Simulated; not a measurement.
Li3Mg: what symmetry allows forces and stress to be

```xyz
4
Lattice="2.9462 0.0000 0.0000 0.0000 4.9700 0.1011 0.0000 0.1055 5.2481" Properties=species:S:1:pos:R:3 pbc="T T T"
Li    0.0000   -0.0131    5.2847
Li    1.4731    0.0549    2.4737
Li    1.4731    2.4768    4.4558
Mg    0.0000    2.7329    1.8819
```

All numbers below come from DFT PBE, scalar-relativistic, plane waves, PAW.

Plane waves to 420 eV, a k mesh through Γ of 14×8×8 on the computed 4-atom cell and Gaussian smearing (0.10 eV); no spin polarisation.

This distorted cell has space group Pm, with 2 operations.

Task: Without a calculation: in which directions can each atom feel a force?

Result: A force must be left unchanged by every operation that keeps its atom in place, so it lies in the space that those operations leave fixed. Atoms that the group maps onto each other feel forces of one size.
| atom | site symmetry | operations at the site | equivalent to atom | allowed force (Cartesian) |
| --- | --- | --- | --- | --- |
| Li1 | m | 2 | 1 | in the plane normal to (1.00, 0.00, 0.00) |
| Li2 | m | 2 | 2 | in the plane normal to (1.00, 0.00, 0.00) |
| Li3 | m | 2 | 3 | in the plane normal to (1.00, 0.00, 0.00) |
| Mg4 | m | 2 | 4 | in the plane normal to (1.00, 0.00, 0.00) |

That leaves 8 independent force components of 12, tied by 2 conditions that the forces sum to zero, so 6 remain. A relaxation in this cell that keeps the symmetry moves the atoms in these directions alone.

Task: And the stress tensor?

Result: It must be invariant under the point group, which leaves 4 independent components: xz, xy vanish.

Task: Do the computed values obey this?

Result: Yes. Forces (eV/Å):
```
Li1  0.000  0.245 -0.353
Li2  0.000  0.392  0.323
Li3  0.000  0.025  0.056
Mg4  0.000 -0.662 -0.027
```

Stress (GPa, compression positive, xx yy zz yz xz xy): 2.97 1.98 0.92 -0.44 0.00 0.00. The program imposes the same operations on density, forces and stress, so this confirms the analysis and is no independent test of the calculation.

The PBE single point behind this (4 atoms in its input) took 18 s on one thread (processor not recorded). The program was a development build.
